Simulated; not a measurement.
# TiSi: energy along a strain

TiSi, Cmmm, a = 3.632 Å, b = 4.235 Å, c = 3.804 Å (as given, not relaxed at this level: -1.9 GPa). The structure is a Materials Project entry; whether it is the stable form wasn't checked. The program: r2SCAN, PAW, 500 eV, Γ-centred 18×18×12 mesh on 2 atoms, Gaussian smearing 0.15 eV; no spin polarisation. Cell vectors (Å): 1.816 -2.118 0.000; 1.816 2.118 0.000; 0.000 0.000 3.804. The cell is strained by x per cent times the pattern (0 0 0 0 1 0) in the order xx yy zz yz xz xy (engineering shears), with fractional coordinates held. y is the free energy over the start, V0 = 14.630 Å³/atom. Symmetry makes y even in x. Points with a strain past 8.5 % were computed too (2) and aren't used here.

```
x (%) y (meV/atom)
-5.00         17.82
 0.00          0.00
 1.25          1.11
 2.50          4.45
 3.75         10.02
 6.25             ?
 7.50         40.18
```

Fit y = c2 x² + c4 x⁴ to the other rows, get the stiffness along the pattern, and predict the missing energy.

Least squares on the rows shown. y = 0.71171 x² + 4.6185×10⁻⁵ x⁴. The clamped-ion stiffness p·C·p = 2 × 7.117 eV × 160.2 / 14.630 Å³ = 156 GPa, which is C55 in these axes (second derivative at the start, which stands under stress). At x = 6.25 the fit asked for gives 27.87 meV/atom. The run gave 27.87 meV/atom, the same to the digits shown.

Cost: 9 of the runs behind this (r2SCAN single point; inputs of 2 atoms) took 48 to 73 s of wall time each (median 60 s), on one thread of Intel Xeon Platinum 8259CL (Skylake/Cascade Lake). Launch command: `dft run input.yaml --threads 1 --pin off --max-ram 2560MiB --backend cpu --events-out ev --progress --plain --runs-dir out`. The hosts were shared with other jobs. The program was a development build.
